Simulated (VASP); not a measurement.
# FeO: Mössbauer parameters, 5 variants

FeO, Fm-3m (no. 225), 2 atoms in the cell. PBE, Moessbauer parameters; PAW potentials Fe, O (PBE set).

| Cell | Quadrupole splitting of Fe (mm/s) | Contact field of Fe (T) | Time (s) |
|---|---|---|---|
| strain = -0.02 | -0.142 | -17.4 | 41 |
| strain = -0.01 | -0.054 | -17.7 | 42 |
| as given | 0.000 | -18.0 | 33 |
| strain = 0.01 | 0.045 | -18.0 | 42 |
| strain = 0.02 | 0.131 | -17.8 | 51 |

Limits: The strain is along z alone, with the lattice in the plane and the fractional coordinates held; the run is of a ferromagnetic state, which has no gap here; the crystal's own order may differ; these potentials hold the 3s shell of Fe in the core; contact fields depend strongly on where it sits.

## Input of the first row

INCAR:
```
GGA = PE
PREC = Accurate
ENCUT = 600
EDIFF = 1E-7
LREAL = False
LASPH = True
ALGO = Normal
NELM = 120
LWAVE = False
LCHARG = False
ISMEAR = 0
SIGMA = 0.02
ISPIN = 2
MAGMOM = 3 0
LORBIT = 11
LMAXMIX = 4
KPAR = 2
LEFG = True
QUAD_EFG = 160 -25.58
LHYPERFINE = True
NGYROMAG = 1.3789 -5.7742
```

KPOINTS:
```
k-points
0
Gamma
  10 10 10
```

POSCAR:
```
FeO
1.0
    0.0000000000      2.1554000000      2.1122920000
    2.1554000000      0.0000000000      2.1122920000
    2.1554000000      2.1554000000      0.0000000000
Fe O
1 1
Direct
    0.0000000000      0.0000000000      0.0000000000
    0.5000000000      0.5000000000      0.5000000000
```

Commands:
```
cat potpaw_PBE.64/Fe/POTCAR potpaw_PBE.64/O/POTCAR > POTCAR
mpirun -np 2 vasp_std > vasp.out
```

VASP 6.6.1 took 41 s on 2 cores (AMD EPYC 9R45 (Zen 5)), a shared host.
